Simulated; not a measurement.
K2MoO4: do the settings matter for the field gradients?

This input was run with an electronic-structure code:

```yaml
crystal:
  lattice:
    - [6.1692698499, -3.019183925, 0.0]
    - [6.1692698499, 3.019183925, 0.0]
    - [-3.2429558486, 0.0, 6.7702858109]
  atoms:
    - { symbol: K, position: [0.49067061, 0.49067061, 0.76537788] }
    - { symbol: K, position: [0.50932939, 0.50932939, 0.23462212] }
    - { symbol: K, position: [0.84479512, 0.84479512, 0.25107818] }
    - { symbol: K, position: [0.15520488, 0.15520488, 0.74892182] }
    - { symbol: Mo, position: [0.82429602, 0.82429602, 0.77403426] }
    - { symbol: Mo, position: [0.17570398, 0.17570398, 0.22596574] }
    - { symbol: O, position: [0.09630325, 0.61883502, 0.92456619] }
    - { symbol: O, position: [0.38116498, 0.90369675, 0.07543381] }
    - { symbol: O, position: [0.90369675, 0.38116498, 0.07543381] }
    - { symbol: O, position: [0.61883502, 0.09630325, 0.92456619] }
    - { symbol: O, position: [0.08794494, 0.08794494, 0.36048132] }
    - { symbol: O, position: [0.91205506, 0.91205506, 0.63951868] }
    - { symbol: O, position: [0.66786836, 0.66786836, 0.6178855] }
    - { symbol: O, position: [0.33213164, 0.33213164, 0.3821145] }
kpoints:
  mp_grid: { grid: [4, 4, 3] }
scf:
  occupations: { method: fermi_dirac, width: 0.02 }
  eigensolver: { kind: davidson }
hamiltonian:
  xc: pbe
  pseudopotentials: { kind: paw, frozen_core: stored }
output:
  forces: true
  stress: true
  populations: true
  efg: { quadrupole_moments_barn: { K: 0.0603, Mo: -0.022, O: -0.02558 } }
basis:
  precision: f64
  ecutwfc: "300 eV"
```

It converged. Of its output the block on the nuclei alone is shown, without the SCF iterations, energies, forces and stress (one atom of each set):

```
--- PAW observables at the nuclei: V_zz in 10²¹ V/m², potentials from the cell's mean, atoms counted from 1 ---
  atom   1  K  V_zz =    -1.693351   η = 0.4438   by run symmetry: allowed   C_q = -2.4690 MHz
            electrostatic potential = -2065.162129 V   contact ρ = none
  atom   3  K  V_zz =    -1.746002   η = 0.9727   by run symmetry: allowed   C_q = -2.5458 MHz
            electrostatic potential = -2065.250068 V   contact ρ = none
  atom   5  Mo V_zz =    -2.972511   η = 0.4968   by run symmetry: allowed   C_q = +1.5812 MHz
            electrostatic potential = -6344.645316 V   contact ρ = none
  atom   7  O  V_zz =    -1.227997   η = 0.8342   by run symmetry: allowed   C_q = +0.7595 MHz
            electrostatic potential = -619.410897 V   contact ρ = none
  atom  11  O  V_zz =    +1.126981   η = 0.5822   by run symmetry: allowed   C_q = -0.6971 MHz
            electrostatic potential = -619.439842 V   contact ρ = none
  atom  13  O  V_zz =    +1.112705   η = 0.3379   by run symmetry: allowed   C_q = -0.6882 MHz
            electrostatic potential = -619.407498 V   contact ρ = none
```

(1) Can these gradients be trusted, and how do they compare with a run on standard settings?

## Answers

(1) Not as converged values. Against the standard input the change is `scf.eigensolver.kind`: not typed → davidson; `basis.precision`: not typed → f64; `basis.ecutwfc`: not typed → 300 eV. A site carries the number of its first atom; V_zz in 10²¹ V/m².

```csv
site,atom,V_zz standard,η standard,V_zz here,η here
K1,1,-1.71,0.46,-1.69,0.44
K3,3,-1.77,0.98,-1.75,0.97
Mo,5,-2.99,0.50,-2.97,0.50
O7,7,-1.33,0.91,-1.23,0.83
O11,11,1.25,0.53,1.13,0.58
O13,13,1.24,0.31,1.11,0.34
```

The largest change of V_zz is on O13, from 1.24 to 1.11. In per cent, |V_zz| changes by -1 on K, -1 on Mo, -10 to -7 on O (all sites that start above 0.5). SCF iterations: 7 and 8. New warnings: cutoff below recommended. In the changed run the cutoff of 300 eV lies below the one recommended for these PAW files, so its values aren't converged ones.

On the reference run: The largest force is 0.4 eV/Å, so the atoms aren't at the calculated equilibrium and relaxing them would move these values. Without spin–orbit coupling (the program notes it for Mo) the gradients can shift by some per cent, and by up to a factor of two, as the program warns.

Cost: of two timed runs behind this (inputs of 14 atoms), the shorter needed 9.7 s of wall time and the longer 11 s, on one thread of AMD EPYC 9R14 (Zen 4). Launch command: `dft run input.yaml --threads 1 --pin off --max-ram 3072MiB --backend cpu --events-out ev --progress --plain --runs-dir out`. The hosts were shared, so the times are rough. The program was a development build.
